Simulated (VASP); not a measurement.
The system is GaHO2.

```xyz
8
Lattice="2.9647 0.0000 0.0000 0.0000 4.3336 0.0000 0.0000 0.0000 4.9001" Properties=species:S:1:pos:R:3 pbc="T T T"
Ga    0.0000    3.3596    0.0061
Ga    1.4823    0.9740    2.4562
O     1.4823    0.0381    4.1663
O     0.0000    4.2954    1.7163
O     1.4823    2.1453    0.7009
O     0.0000    2.1883    3.1510
H     0.0000    3.0115    2.5419
H     1.4823    1.3220    0.0919
```

The cell comes from a database or a generator and needn't be the stable form of this composition.

- Program: VASP 6.6.1
- Task: relaxation of cell and atoms
- Functional: PBEsol
- Dispersion: D3(BJ)
- Potentials or basis: VASP PAW PBE potentials, release 54 (Ga_d, O, H)
- Cutoff: 600 eV
- k mesh: 9 × 6 × 6
- Occupations: fermi-dirac, width 0.1 eV
- Spin: collinear spin, ferromagnetic start
- Starting moments: [0.5, 0.5, 0.0, 0.0, 0.0, 0.0, 0.0, 0.0] μB

At the start: pressure -1.2 GPa; volume 7.87 Å³/atom.

Problem. How do energy, volume and symmetry change on relaxing?

Solution. Over 19 steps the energy falls by 5.2 meV/atom and the volume is 7.70 Å³/atom (-2.1 %); space group Pmn2_1 (No. 31, to 0.05 Å); moment 0.00 μB per cell.

The path:
| step | energy change (eV) | largest force (eV/Å) | pressure (GPa) | volume (Å³) |
| --- | --- | --- | --- | --- |
| 1 | 0.0000 | 0.5674 | -1.24 | 62.95 |
| 2 | 0.0014 | 0.7946 | -1.58 | 62.40 |
| 3 | -0.0139 | 0.1767 | -1.45 | 62.69 |
| 4 | -0.0221 | 0.1335 | 0.54 | 62.01 |
| 5 | -0.0228 | 0.1666 | 1.41 | 61.74 |
| 6 | -0.0293 | 0.1435 | 0.90 | 61.73 |
| 7 | -0.0332 | 0.1450 | 0.33 | 61.71 |
| 8 | -0.0360 | 0.1276 | -0.43 | 61.85 |
| 9 | -0.0362 | 0.1571 | -0.62 | 61.90 |
| 10 | -0.0383 | 0.0884 | -0.34 | 61.84 |
| 11 | -0.0393 | 0.0907 | -0.03 | 61.77 |
| 12 | -0.0394 | 0.0909 | -0.01 | 61.75 |
| 13 | -0.0403 | 0.0398 | 0.01 | 61.72 |
| 14 | -0.0406 | 0.0324 | 0.00 | 61.69 |
| 15 | -0.0407 | 0.0315 | -0.06 | 61.68 |
| 16 | -0.0410 | 0.0230 | 0.04 | 61.65 |
| 17 | -0.0412 | 0.0310 | 0.09 | 61.59 |
| 18 | -0.0414 | 0.0108 | -0.09 | 61.62 |
| 19 | -0.0414 | 0.0098 | -0.09 | 61.63 |

Final structure:
```yaml
crystal:
  lattice:
    - [2.95641, 0.00000, 0.00000]
    - [0.00000, 4.27542, 0.00000]
    - [0.00000, 0.00000, 4.87546]
  atoms:
    - { symbol: Ga, position: [0.00000, 0.76647, 0.00176] }
    - { symbol: Ga, position: [0.50000, 0.23353, 0.50176] }
    - { symbol: O, position: [0.50000, 0.01398, 0.85566] }
    - { symbol: O, position: [0.00000, 0.98602, 0.35566] }
    - { symbol: O, position: [0.50000, 0.48938, 0.14305] }
    - { symbol: O, position: [0.00000, 0.51062, 0.64305] }
    - { symbol: H, position: [0.00000, 0.71578, 0.51283] }
    - { symbol: H, position: [0.50000, 0.28422, 0.01283] }
```

Caveat: the PAW data sets were made with another functional, which shifts forces and pressure a little.

Time and hardware: the PBEsol+D3(BJ) cell relaxation behind this (8 atoms in its input) took 24 min on one MPI rank of Intel Xeon 6975P-C (Granite Rapids). The host was shared with other jobs, which can slow a run.
